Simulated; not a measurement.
**GeSbTe3: competing structures**

These are results of DFT PBE, scalar-relativistic, plane waves, PAW, not measurements. Settings: cutoff 420 eV, Γ-centred meshes spaced at most about 0.3 Å⁻¹, and about 0.25 Å⁻¹ or finer for metals (2π included), Gaussian smearing. No spin polarisation.

Energies over the elements count from the elements' standard structures at the same level, with no fitted energy shifts.

Temperature and zero-point effects are left out. Only the structures computed here compete, so a lower one can exist. For metals, differences of a few meV/atom aren't resolved. Weakly bound directions are ill-defined at this level, which has no dispersion term (R3m, P4mm, P-6m2), and this can change margins and order among such cells. These runs have no spin–orbit coupling, which can matter for Sb and Te. In R3m, P4/mmm at 32.2 Å³/atom, P4mm, P-6m2, P4/mmm at 38.8 Å³/atom and others an odd number of electrons in the primitive cell allows no gap without spin; a larger cell or a magnetic state could open one. The reference form of Te is held partly by dispersion forces, which this level lacks.

Invented guesses and database cells were relaxed alike, and ends that match in structure were merged. ΔE counts from the first row. Coordination counts all near atoms (for each partner element, those within 1.25 times its shortest distance or 1.15 times the sum of covalent radii, where it is the nearest in units of that sum or under 1.3; a plus sign parts groups by distance over the sum of covalent radii; the shortest distance is added where it exceeds 1.18 times the sum of covalent radii; a slash parts the counts of unlike sites). The ends were matched against large subsets of the Crystallography Open Database and the Materials Project, so a missing match doesn't prove that a structure is unreported.

```csv
#,reached from,type and space group,atoms,Å³/atom,coordination,ΔE (meV/atom),gap on mesh (eV),in databases
1,a Materials Project cell,R3m (No. 160),5,31.1,"Ge 6, Sb 6, Te 3/6",0,0.00,Materials Project
2,random cell,P4/mmm (No. 123),5,32.2,"Ge 8 from 3.3 Å, Sb 6, Te 4/2+4",235,0.00,no match
3,NdBPt3 type (P4mm),P4mm (No. 99),5,33.5,"Ge 5, Sb 4, Te 5/6",297,0.00,no match
4,GaNi3As type (P-6m2),P-6m2 (No. 187),5,38.6,"Ge 6 from 3.2 Å, Sb 3, Te 3/1+3",380,0.00,no match
5,random cell,P4/mmm (No. 123),5,38.8,"Ge 6, Sb 4, Te 2/4",383,0.00,no match
6,random cell,P4/mmm (No. 123),5,30.9,"Ge 4, Sb 6, Te 6/8+4 from 3.3 Å",434,0.00,no match
7,HfPbO3 type (Pm-3m),"cubic perovskite, Pm-3m (No. 221)",5,31.3,"Ge 6, Sb 12 from 3.8 Å, Te 2",547,0.00,no match
8,random cell,P4/mmm (No. 123),5,42.8,"Ge 2, Sb 4, Te 4/6",631,0.00,no match
9,random cell,P6/mmm (No. 191),5,39.6,"Ge 2, Sb 8, Te 6",649,0.00,no match
10,RbTaO3 type (Pm-3m),"cubic perovskite, Pm-3m (No. 221)",5,37.3,"Ge 12 from 4.0 Å, Sb 6, Te 2",749,0.00,no match
```

The lowest: Space group R3m (No. 160), trigonal, a = 4.155 Å, c = 31.202 Å. Ge has 3 Te at 2.83 Å and 3 Te at 3.16 Å; Sb has 6 Te at 3.02–3.10 Å; Te on its first site has 3 Sb at 3.10 Å and 3 Ge at 3.16 Å; around Te on its second site lie 3 Sb at 3.02 Å; Te on its third site has 3 Ge at 2.83 Å. Its energy over the elements is −0.07 eV/atom. Whether it is stable depends on the other phases of the system, which aren't compared here. Materials Project cells can be hypothetical, and an observed structure of this formula, if there is one, may be missing.

```cif
data_structure
_symmetry_space_group_name_H-M 'R3m:H'
_symmetry_Int_Tables_number 160
_cell_length_a 4.1549
_cell_length_b 4.1549
_cell_length_c 31.2017
_cell_angle_alpha 90.000
_cell_angle_beta 90.000
_cell_angle_gamma 120.000
_cell_volume 466.48
loop_
_atom_site_label
_atom_site_type_symbol
_atom_site_symmetry_multiplicity
_atom_site_Wyckoff_symbol
_atom_site_fract_x
_atom_site_fract_y
_atom_site_fract_z
_atom_site_occupancy
Ge1 Ge 3 a 0.33333 0.66667 0.06684 1
Sb1 Sb 3 a 0.33333 0.66667 0.27123 1
Te1 Te 3 a 0.00000 0.00000 0.00087 1
Te2 Te 3 a 0.00000 0.00000 0.21257 1
Te3 Te 3 a 0.66667 0.33333 0.11516 1
```

The second: Space group P4/mmm (No. 123), tetragonal, a = 4.185 Å, c = 9.202 Å. Ge is surrounded by 8 Te at 3.32 Å; around Sb lie 6 Te at 2.96–3.11 Å; around Te on a site of symmetry 4mm lie 1 Te at 2.99 Å, 1 Sb at 3.11 Å and 4 Ge at 3.32 Å; around Te on a site of symmetry 4/mmm lie 4 Sb at 2.96 Å. Counting all near atoms, the first has Ge 6, Sb 6, Te 3/6 and the second has Ge 8 from 3.3 Å, Sb 6, Te 4/2+4. The second holds Te–Te pairs (shortest 2.99 Å); in the first the shortest Te–Te distance is 3.87 Å. Cells relaxed within their symmetry can be saddle points. Some types were kept out of the candidates beforehand, so the set may lack a known form.
